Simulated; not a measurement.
# CaC₂ under strains and displacements

Theory: DFT PBE, scalar-relativistic, plane waves, PAW.

Plane waves to 420 eV, a k mesh through Γ of 10×10×10 on the computed 3-atom cell and Gaussian smearing (0.02 eV); no spin polarisation.

Reference cell:

```
Ca C
1.0
    -1.93430    1.93430    3.20211
     1.93430   -1.93430    3.20211
     1.93430    1.93430   -3.20211
Ca C
1 2
Direct
  0.00000 0.00000 0.00000
  0.59789 0.59789 0.00000
  0.40211 0.40211 0.00000
```

Each variant moves atoms of this cell by the vectors given, if any (Å), and then applies a symmetric strain (tensor components, Cartesian axes). The reference cell isn't relaxed at this level. Energies are per atom at zero smearing, counted from the lowest variant. Pressure is positive in compression.

1. no strain; moves: C2 (-0.032, 0.019, -0.025)
2. strain (xx yy zz yz xz xy, %) -3.66 2.83 -2.68 -1.98 -3.20 0.71; moves: C2 (0.005, -0.021, 0.029); C3 (-0.005, 0.021, -0.029)
3. no strain; moves: C2 (0.000, 0.045, 0.000)
4. strain (xx yy zz yz xz xy, %) -0.50 -0.50 -6.49 0.63 -0.63 0.09; moves: Ca1 (-0.007, -0.007, 0.000); C2 (-0.007, 0.014, 0.032); C3 (0.014, -0.007, -0.032)
5. strain (xx yy zz yz xz xy, %) 0.34 0.34 1.84 0.00 0.00 0.00; moves: C2 (0.000, 0.000, -0.122); C3 (0.000, 0.000, 0.122)
6. strain (xx yy zz yz xz xy, %) 7.18 -3.28 -0.37 0.00 0.93 0.00; moves: C2 (-0.246, 0.000, 0.182); C3 (0.246, 0.000, -0.182)
7. strain (xx yy zz yz xz xy, %) 0.01 0.01 9.01 0.00 0.00 0.00; moves: C2 (0.000, 0.000, 0.122); C3 (0.000, 0.000, -0.122)
8. strain (xx yy zz yz xz xy, %) -1.17 -2.23 -7.70 0.00 3.92 0.00; moves: Ca1 (-0.016, 0.000, 0.030); C2 (-0.004, 0.000, 0.004); C3 (0.020, 0.000, -0.033)

| result | ΔE (meV/atom) | P (GPa) | largest force (eV/Å) | gap on mesh (eV) |
| --- | --- | --- | --- | --- |
| A | 0.0 | 0.91 | 0.46 | 1.34 |
| B | 12.2 | 3.46 | 2.60 | 1.43 |
| C | 878.5 | -17.55 | 9.12 | 0.12 |
| D | 1137.2 | -12.98 | 9.53 | 0 |
| E | 25.1 | 1.37 | 1.77 | 1.20 |
| F | 1138.4 | 36.62 | 36.62 | 2.15 |
| G | 65.2 | 10.73 | 1.25 | 1.23 |
| H | 156.0 | 19.69 | 5.68 | 1.25 |

(1) Which variant gave which result?

Some atoms are far too close here, so the PAW spheres overlap strongly and the numbers are rough. The smearing is narrow for a metal on this mesh.

Answers

(1) A is 3, B is 1, C is 7, D is 6, E is 2, F is 5, G is 4, H is 8.

Cost: 8 timed runs behind this (PBE single point; inputs of 3 atoms) needed 2.6 to 50 s of wall time each (median 9.2 s), on one thread (processor not recorded). The program was a development build.
